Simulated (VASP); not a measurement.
A run of VASP 6.6.1 is set up as follows.

Contents of INCAR:

```
ALGO = Normal ; EDIFF = 1E-5
ENCUT = 350 ; GGA = PS
ISIF = 2 ; ISMEAR = 0
ISPIN = 2 ; KPAR = 2
LASPH = True ; LCHARG = False
LORBIT = 11 ; LREAL = Auto
LWAVE = False ; MAGMOM = 0 0 0 0 0 0 0 0 0 0 0 0.5 0.5 0.5 0 0 0 0 0 0.5 0 0 0
NBANDS = 122 ; NELECT = 204.0
NELM = 120 ; PREC = Accurate
SIGMA = 0.03
```

Contents of KPOINTS:

```
k-points
0
Gamma
  2 2 2
```

Contents of POSCAR:

```
In11P12
1.0
    0.0000000000      8.8030500000      8.8030500000
    5.8687000000      0.0000000000      5.8687000000
    5.8687000000      5.8687000000      0.0000000000
In P
11 12
Direct
    0.0000000000      0.0000000000      0.5000000000
    0.0000000000      0.5000000000      0.0000000000
    0.0000000000      0.5000000000      0.5000000000
    0.3333330000      0.0000000000      0.0000000000
    0.3333330000      0.0000000000      0.5000000000
    0.3333330000      0.5000000000      0.0000000000
    0.3333330000      0.5000000000      0.5000000000
    0.6666670000      0.0000000000      0.0000000000
    0.6666670000      0.0000000000      0.5000000000
    0.6666670000      0.5000000000      0.0000000000
    0.6666670000      0.5000000000      0.5000000000
    0.0833333333      0.1250000000      0.1250000000
    0.0833333333      0.1250000000      0.6250000000
    0.0833333333      0.6250000000      0.1250000000
    0.0833333333      0.6250000000      0.6250000000
    0.4166663333      0.1250000000      0.1250000000
    0.4166663333      0.1250000000      0.6250000000
    0.4166663333      0.6250000000      0.1250000000
    0.4166663333      0.6250000000      0.6250000000
    0.7500003333      0.1250000000      0.1250000000
    0.7500003333      0.1250000000      0.6250000000
    0.7500003333      0.6250000000      0.1250000000
    0.7500003333      0.6250000000      0.6250000000
```

Potentials or basis: VASP PAW PBE potentials, release 64 (In_d, P).

Run with:

```sh
$ cat potpaw_PBE.64/In_d/POTCAR potpaw_PBE.64/P/POTCAR > POTCAR
$ mpirun -np 4 vasp_std > vasp.out
```

Question: What does it give for the site moments?

Answer: In +0.01, +0.00, -0.00; P +0.17, -0.00, +0.03, +0.01, +0.00, +0.06 μB.

Question: Predict the net moment.

Answer: 1.26 μB per cell.

Question: What does it give for the band gap on the k mesh?

Answer: None (metal or under the smearing width).

Question: Predict the largest force.

Answer: 0.540 eV/Å.

Forces in eV/Å, atoms in the order of the input:
```
In  -0.010 -0.011  0.375
In  -0.010  0.375 -0.011
In  -0.373  0.010  0.010
In   0.312 -0.216 -0.216
In   0.218 -0.317 -0.152
In   0.218 -0.152 -0.317
In  -0.018 -0.053 -0.053
In   0.386  0.240  0.240
In  -0.273 -0.361  0.296
In  -0.273  0.296 -0.361
In  -0.044  0.018  0.018
P   -0.246 -0.190 -0.190
P    0.164  0.276 -0.156
P    0.164 -0.156  0.276
P    0.043 -0.028 -0.028
P   -0.221  0.074  0.074
P    0.061  0.084 -0.059
P    0.061 -0.059  0.084
P   -0.060  0.061  0.061
P   -0.149  0.159  0.159
P   -0.020  0.021 -0.074
P   -0.020 -0.074  0.021
P    0.090  0.004  0.004
```

Caveat: the k mesh is coarse (spacing up to 0.46 Å⁻¹), so the values aren't converged; the cell is charged against a uniform background, so pressure and absolute levels hang on convention; the PAW data sets were made with another functional, which shifts forces and pressure a little.

Run time: the PBEsol single point behind this (23 atoms in its input) took 6.1 min of wall time on 4 MPI ranks of Intel Xeon Platinum 8375C (Ice Lake). The host was shared with other jobs.
